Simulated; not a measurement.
**An input for Mo₃Se₄**

```yaml
crystal:
  lattice:
    - [4.7724994633, 2.7554038498, 3.73667]
    - [-4.7724994633, 2.7554038498, 3.73667]
    - [0.0, -5.5108076996, 3.73667]
  atoms:
    - { symbol: Mo, position: [0.223, 0.4129, 0.5461] }
    - { symbol: Mo, position: [0.5461, 0.223, 0.4129] }
    - { symbol: Mo, position: [0.4129, 0.5461, 0.223] }
    - { symbol: Mo, position: [0.777, 0.5871, 0.4539] }
    - { symbol: Mo, position: [0.4539, 0.777, 0.5871] }
    - { symbol: Mo, position: [0.5871, 0.4539, 0.777] }
    - { symbol: Se, position: [0.3792, 0.1274, 0.7447] }
    - { symbol: Se, position: [0.7447, 0.3792, 0.1274] }
    - { symbol: Se, position: [0.1274, 0.7447, 0.3792] }
    - { symbol: Se, position: [0.6208, 0.8726, 0.2553] }
    - { symbol: Se, position: [0.2553, 0.6208, 0.8726] }
    - { symbol: Se, position: [0.8726, 0.2553, 0.6208] }
    - { symbol: Se, position: [0.2137, 0.2137, 0.2137] }
    - { symbol: Se, position: [0.7863, 0.7863, 0.7863] }
kpoints:
  mp_grid: { grid: [5, 5, 5] }
scf:
  occupations: { method: fermi_dirac, width: 0.05 }
  max_iter: 2
hamiltonian:
  xc: pbe
  pseudopotentials: { kind: paw, frozen_core: stored }
output:
  forces: true
  stress: true
  populations: true
  efg: { quadrupole_moments_barn: { Mo: -0.022 } }
```

```sh
dft run input.yaml --threads 1 --pin off --max-ram 3072MiB --backend cpu --events-out ev --progress --plain --runs-dir out
```

(1) Does this calculation finish, and if not, why?

Results:

(1) The run did not converge. The input holds a cap of too few SCF iterations. The program says:

```
Error: did not converge after 2 iterations: dr2 = 4.82e-3 (threshold 1.00e-7), under the density mixer `msr1`, which `scf.mixing.algorithm: auto` chose by the deck's other keys (type `scf.mixing.algorithm: msr1` to keep it); raise `scf.max_iter`, which need not help a stalled SCF, or adjust the mixing (`scf.mixing`) or, under a smearing, its width (`scf.occupations.width`, in either direction: another width is another result) …
```

```
SCF iter   1: F=—  HF=-73496.078183 eV  |F-HF|=—  |Δ(HF+E_count)|=         —  Δρ=4.33e-3  dr2=2.87e-2  ethr=1.77e-3  ⟨swp⟩=8.1  Hψ=27202  notcnv=0
preconditioner: auto → LDOS  [metal: Δε(μ)=0.009 eV  Ē_g=7.665 eV  σ=0.050 eV  W_gap=0.05  n_scr=80 (ndim 8)  ℏωp=19.8 eV  f_vac=0.095  D(μ)=11.59/eV (n_scr^D=86)  β→1.0]
SCF iter   2: F=—  HF=-73496.093758 eV  |F-HF|=—  |Δ(HF+E_count)|=   1.56e-2  Δρ=1.08e-3  dr2=4.82e-3  ethr=1.36e-5  ⟨swp⟩=6.0  Hψ=15885  notcnv=0
```

Against a sound input the change was `scf.max_iter`: not typed → 2.

With the sound settings the run converges and gives V_zz (10²¹ V/m²) Mo 2.84 (η 0.77), Se7 -8.17 (η 0.77), Se13 -2.96 (η 0.00); a site carries the number of its first atom in the input. The values hang on the deposited positions: relaxing the atoms moves V_zz on Mo from 2.84 to 3.36. With no gap above 0.1 eV, as in a metal, the gradients can converge slowly in k. Without spin–orbit coupling (the program notes it for Mo) the gradients can shift by some per cent, and by up to a factor of two, as the program warns.

Cost: 3 timed runs behind this (inputs of 14 atoms; 1 unconverged or failed) lasted 33 s to 2.3 min of wall time each, on one thread of Intel Xeon Platinum 8259CL (Skylake/Cascade Lake). The hosts were shared, and the program was a development build.
